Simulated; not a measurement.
# Relaxing Hf2Si

Method: DFT PBE, scalar-relativistic, plane waves, PAW.

The start is a database structure of Hf2Si, space group I4/mcm (No. 140).

Input of the last, converged step (default PAW datasets):

```yaml
crystal:
  lattice:
    - [-3.275352224, 3.275352224, 2.582823393]
    - [3.275352224, -3.275352224, 2.582823393]
    - [3.275352224, 3.275352224, -2.582823393]
  atoms:
    - { symbol: Hf, position: [0.84351362, 0.65648638, 0.5] }
    - { symbol: Hf, position: [0.34351362, 0.84351362, 0.18702724] }
    - { symbol: Hf, position: [0.15648638, 0.34351362, 0.5] }
    - { symbol: Hf, position: [0.65648638, 0.15648638, 0.81297276] }
    - { symbol: Si, position: [0.75, 0.75, 0.0] }
    - { symbol: Si, position: [0.25, 0.25, 0.0] }
basis:
  ecutwfc: 420
kpoints:
  mp_grid: { grid: [10, 10, 10] }
hamiltonian:
  xc: pbe
scf:
  occupations: { method: gaussian, width: 0.1 }
output:
  forces: true
  stress: true
  eigenvalues: true
relax:
  adjacent_minimum: "off"
  f_tol: 0.01
  max_steps: 80
  cell: { stress_tol: 0.05 }
```

Launched as:

```bash
dft run input.yaml --threads 1 --pin off --max-ram 2560MiB --backend cpu --events-out ev --progress --plain --runs-dir out
```

It took 4.2 min on 1 thread of Arm Neoverse V2, on a shared host, peak memory 0.78 GiB.

End of the output:

```
SCF converged after 6 iterations
Free energy (F): -64161.508132 eV
Harris-Foulkes:  -64161.508132 eV  (|F-HF|=0.00e0)
Internal energy: -64161.496274 eV  (E = F + TS)
E sigma→0 (E₀):  -64161.502203 eV
Entropy (-TS):   -0.011859 eV (-1.976 meV/atom)
Fermi energy:    18.069773 eV
--- Per-component energies (eV) ---
  E_band       = 98.383300
  E_kinetic    = 1777.725772
  E_local      = -22259.368025  (includes V_loc(G=0)·N_el)
  E_nonlocal   = -4926.417838
  E_hartree    = 10490.035977
  E_xc         = -1313.320702
  E_vxc        = -1162.141818  (∫ρ·V_xc dr)
  E_paw        = -28734.904935  (= ΣΔE_a)
  E_vpaw       = 5688.513215  (= ΣTr[D̂ρ^β])
  E_aug_tail   = 0.000007  (compensation charges beyond the density's cutoff)
  E_ewald      = -19195.246530
  E_smearing   = -0.011859  (= −TS)
  E_closure    = 0.000000  (closes the sum)
  Σ components = -64161.508132   (vs F -64161.508132, Δ=0.00e0)
--- Forces (eV/Å), atoms counted from 1 ---
  atom   1  Hf    -0.00004752     0.00004752     0.00000000
  atom   2  Hf     0.00004752     0.00004752     0.00000000
  atom   3  Hf     0.00004752    -0.00004752     0.00000000
  atom   4  Hf    -0.00004752    -0.00004752     0.00000000
  atom   5  Si     0.00000000     0.00000000     0.00000000
  atom   6  Si     0.00000000     0.00000000     0.00000000
  max |Σ_I F_I| component: 2.08e-17 eV/Å
--- Stress (GPa, compression-positive) ---
       -0.005755       0.000000       0.000000
        0.000000      -0.005755       0.000000
        0.000000       0.000000       0.006783
  P = ⅓ Tr σ = -0.0016 GPa (-0.016 kbar)
--- Relaxed structure (4 steps of the walk, 3 accepted, 1 SCFs on fresh bases) ---
  F+E_penalty+E_count = -64161.50813233 eV   max|allowed force component| = 4.752e-5 eV/Å   (the final SCF, on the basis selected at the relaxed cell)
  cell:  # Å, volume = 112.5508 Å³
    - [-3.291879, 3.291879, 2.596575]
    - [3.291879, -3.291879, 2.596575]
    - [3.291879, 3.291879, -2.596575]
  atoms:
    - { symbol: Hf, position: [0.843103, 0.656897, 0.5] }
    - { symbol: Hf, position: [0.343103, 0.843103, 0.186205] }
    - { symbol: Hf, position: [0.156897, 0.343103, 0.5] }
    - { symbol: Hf, position: [0.656897, 0.156897, 0.813795] }
    - { symbol: Si, position: [0.75, 0.75, 0.000000] }
    - { symbol: Si, position: [0.25, 0.25, 0.000000] }
```

Total energies depend on the potentials used, so only differences within one code and one set of settings carry meaning.

The result has space group I4/mcm (No. 140). Around Hf lie 4 Si at 2.80 Å, 1 Hf at 2.92 Å, 2 Hf at 3.12 Å, 4 Hf at 3.32 Å and 4 Hf at 3.51 Å; Si has 2 Si at 2.60 Å and 8 Hf at 2.80 Å.

Against the elements it lies at -0.74 eV/atom. The zero of energy is the elements' standard structures at the same level; no fitted shifts are applied.

For metals, differences of a few meV/atom aren't resolved. Spin–orbit coupling is left out.

A structure relaxed within its symmetry needn't be a true minimum.